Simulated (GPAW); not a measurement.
A run of GPAW 26.7.0:

The input run.py:

```python
from ase.dft.bandgap import bandgap
from ase.io import read, write
from ase.units import GPa
from gpaw import GPAW, PW

atoms = read('POSCAR')

calc = GPAW(mode=PW(600),
            xc='PBE',
            kpts={'size': (9, 9, 9), 'gamma': True},
            occupations={'name': 'methfessel-paxton', 'order': 0, 'width': 0.013000000000000001},
            nbands=19,
            convergence={'density': 1e-05, 'energy': 1e-05},
            maxiter=150,
            txt='gpaw.txt')
atoms.calc = calc
energy = atoms.get_potential_energy()
forces = atoms.get_forces()
stress = atoms.get_stress()
calc.write('gs.gpw')
write('result.traj', atoms)
print(f'Energy: {energy:.6f} eV')
print('Forces (eV/A):')
print(forces.round(4))
print('Stress (GPa):', (stress / GPa).round(3))
print('Fermi level:', round(calc.get_fermi_level(), 4), 'eV')
print(f'Gap: {bandgap(calc)[0]:.4f} eV, direct: {bandgap(calc, direct=True)[0]:.4f} eV')
```

The input POSCAR:

```
ScS
1.0
    0.0000000000      2.5830000000      2.5830000000
    2.5830000000      0.0000000000      2.5830000000
    2.5830000000      2.5830000000      0.0000000000
Sc S
1 1
Direct
    0.5000000000      0.5000000000      0.5000000000
    0.0000000000      0.0000000000      0.0000000000
```

Potentials or basis: GPAW PAW data sets (gpaw-data 1.2.1), pw.

Run with:

```console
$ OMP_NUM_THREADS=1 python run.py
```

Hardware: 1 thread of Arm Neoverse V2, on a shared host.

Task: Estimate the wall time of this run.

Result: Wall time 13 s on 1 thread of Arm Neoverse V2, with other jobs on the host, peak memory 0.15 GiB. Counts: scf iterations 9, plane waves 1167, bands 19, k points 35.
